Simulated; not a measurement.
**Hf2Au: stiffness from a series of strains**

```yaml
crystal:
  lattice:
    - [-1.61545, 1.61545, 5.80285]
    - [1.61545, -1.61545, 5.80285]
    - [1.61545, 1.61545, -5.80285]
  atoms:
    - { symbol: Hf, position: [0.34000, 0.34000, 0.00000] }
    - { symbol: Hf, position: [0.66000, 0.66000, 0.00000] }
    - { symbol: Au, position: [0.00000, 0.00000, 0.00000] }
```

Atoms are numbered in the order listed.

The cell is COD entry 1510176, as deposited and not checked against the literature; nothing was relaxed.

Spin polarisation is left out, and whether a magnetic state lies lower isn't shown here.

No spin–orbit coupling, which matters for the heavy atoms here.

These are results of DFT, PBEsol, all-electron LAPW, scalar-relativistic, not measurements.

The runs use a Γ-centred 14×14×14 k mesh, Fermi–Dirac smearing of 0.05 eV, basis error target 0.5 meV/atom, no spin polarisation.

The strain is applied along the Cartesian axes of the cell as listed (the other components stay zero). Fractional coordinates are held (clamped ions).

σ is the change of stress from the unstrained cell, whose pressure is -2.44 GPa (positive in compression); in σ tension is positive, so slopes are stress–strain coefficients at that pressure. In a metal the k mesh adds noise.

Only quantities that a quadratic follows smoothly over the whole series are listed; rougher ones are left out.

| εxx = εyy | σzz (GPa) | σxx (GPa) |
| --- | --- | --- |
| -0.0200 | -5.05 | -6.49 |
| 0.0000 | 0.00 | 0.00 |
| 0.0100 | 2.16 | 2.83 |
| 0.0200 | 4.11 | 5.40 |

(1) Fit the series and read off the stiffness at zero strain.

(2) One run, at εxx = εyy = -0.0100, is withheld. Predict its row.

## Answers

(1) Least-squares fits y = p0 + p1 x + p2 x² to the rows give σzz (GPa): p1 = 229, p2 = -1200; σxx (GPa): p1 = 297, p2 = -1400. So C13 + C23 = 229 GPa and C11 + C12 = 297 GPa, for these axes.

(2) The fits give -2.41, -3.11; the run gave -2.40, -3.10.

Timing: 5 timed runs behind this (inputs of 3 atoms) took 4.6 to 7 min of wall time each (median 4.9 min), on one thread of Arm Neoverse V2 or Intel Xeon Platinum 8488C (Sapphire Rapids). Launch command: `dft run input.yaml --threads 1 --pin off --max-ram 4096MiB --backend cpu --events-out ev --progress --plain --runs-dir out`. The hosts were shared, so the times are rough. The program was a development build.
